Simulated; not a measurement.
BiRh:

```
Bi Rh
1.0
     4.09400    0.00000    0.00000
    -2.04700    3.54551    0.00000
     0.00000    0.00000    5.66300
Bi Rh
2 2
Cartesian
  2.0470 1.1818 4.2473
  0.0000 2.3637 1.4158
  0.0000 0.0000 2.8315
  0.0000 0.0000 0.0000
```

* Program: an electronic-structure code
* Task: single point
* Functional: PBEsol
* Potentials or basis: all-electron LAPW, scalar-relativistic
* Cutoff: 270 eV (chosen from the basis error)
* Basis error allowed: 0.001 eV/atom
* k mesh: 8 × 8 × 5
* Occupations: fermi-dirac, width 0.05 eV
* Spin: no spin polarisation

On this cell: pressure 0.4 GPa; largest force under 0.003 eV/Å; band gap on the k mesh none (metal or under the smearing width).

The same run follows on a disturbed copy (atoms moved at random, drawn with an rms of 0.05 Å):

```xyz
4
Lattice="4.0940 0.0000 0.0000 -2.0470 3.5455 0.0000 0.0000 0.0000 5.6630" Properties=species:S:1:pos:R:3 pbc="T T T"
Bi    1.9935    1.1874    4.1854
Bi    0.0226    2.3288    1.4161
Rh   -0.0086    0.0175    2.8616
Rh    0.0382    0.0094    0.0217
```

Problem. What changes?

Solution. The energy (extrapolated to zero smearing) moves by +13.5 meV/atom; pressure 0.8 GPa; largest force 0.794 eV/Å; band gap on the k mesh none (metal or under the smearing width).

Forces in eV/Å, atoms in the order of the input:
```
Bi   0.542  0.057  0.578
Bi  -0.126  0.390 -0.158
Rh  -0.188 -0.226 -0.300
Rh  -0.228 -0.221 -0.120
```

Stress tensor (GPa, compression positive):
```
0.61 1.14 0.27
1.14 1.75 0.02
0.27 0.02 0.19
```

Caveats: spin-orbit coupling is left out, which moves the levels of the heavy elements.

The runs don't all hold the same shells in valence.

Time and hardware: of two timed runs behind this (PBEsol single point; inputs of 4 atoms), the shorter took 51 s of wall time and the longer 10 min, on 2 threads of AMD EPYC (Zen 3). Launch command: `dft run input.yaml --threads 2 --pin off --max-ram 8192MiB --backend cpu --events-out ev --progress --plain --runs-dir out`. The hosts were shared with other jobs. The program was a development build.
